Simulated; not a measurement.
Here is a calculation.

input.yaml

```yaml
crystal:
  lattice:
    - [-1.637398, 1.637398, 4.388233]
    - [1.637398, -1.637398, 4.388233]
    - [1.637398, 1.637398, -4.388233]
  atoms:
    - { symbol: Pd, position: [0.343135, 0.343135, 0.0] }
    - { symbol: Pd, position: [0.656865, 0.656865, 0.0] }
    - { symbol: Ti, position: [0.0, 0.0, 0.0] }
kpoints:
  mp_grid: { grid: [11, 11, 11] }
  band_path:
    path:
      - [0.0, 0.0, 0.0]
      - [-0.5, 0.5, 0.0]
      - [-0.5, 0.5, -0.0696144117]
      - [-0.2848072059, 0.2848072059, -0.2848072059]
      - [0.0, 0.0, 0.0]
      - [0.5, 0.5, -0.5]
      - [0.2848072059, 0.7151927941, -0.7151927941]
      - [0.0, 0.5, -0.5]
    npoints: 10
scf:
  occupations: { method: fermi_dirac, width: 0.05 }
hamiltonian:
  xc: pbesol
  pseudopotentials:
    kind: all_electron
    lapw: { basis_error: 0.002 }
    relativity: none
output:
  forces: true
  stress: true
  eigenvalues: true
```

Potentials or basis: all-electron LAPW, non-relativistic.

Run with:

```console
$ dft run input.yaml --threads 2 --pin off --max-ram 8192MiB --backend cpu --events-out ev --progress --plain --runs-dir out
```

Question: Predict the band gap along the path.

Answer: None (metal or under the smearing width).

Question: What does it give for the pressure?

Answer: -2.5 GPa.

Question: Estimate the largest force.

Answer: 0.042 eV/Å.

Levels at the corners of the path, in eV from the Fermi level:
```tsv
point	band 31	band 32	band 33	band 34	band 35	band 36	band 37	band 38
Γ	-2.59	-2.59	-1.74	-0.59	0.71	0.82	0.82	1.94
X	-1.71	-1.48	-0.97	-0.96	0.57	1.39	1.41	2.15
Y	-1.68	-1.61	-1.00	-0.99	0.76	1.40	1.41	2.38
S	-1.73	-1.51	-0.75	-0.63	0.20	0.93	1.47	1.54
Γ	-2.59	-2.59	-1.74	-0.59	0.71	0.82	0.82	1.94
Z	-2.34	-2.03	-2.03	-0.92	0.36	1.62	1.62	1.80
S1	-1.73	-1.51	-0.75	-0.63	0.20	0.93	1.47	1.54
N	-2.29	-1.52	-1.11	0.17	0.58	1.26	1.46	1.67
```

Caveat: relativity is left out, which matters for the heavier elements.

Timing: the PBEsol band structure behind this (3 atoms in its input) took 2.4 min (wall time) on 2 threads of Intel Xeon at 2.5 GHz (Skylake/Cascade Lake), with a peak memory of 0.75 GiB. The host was shared, so the time is rough. The program was a development build.
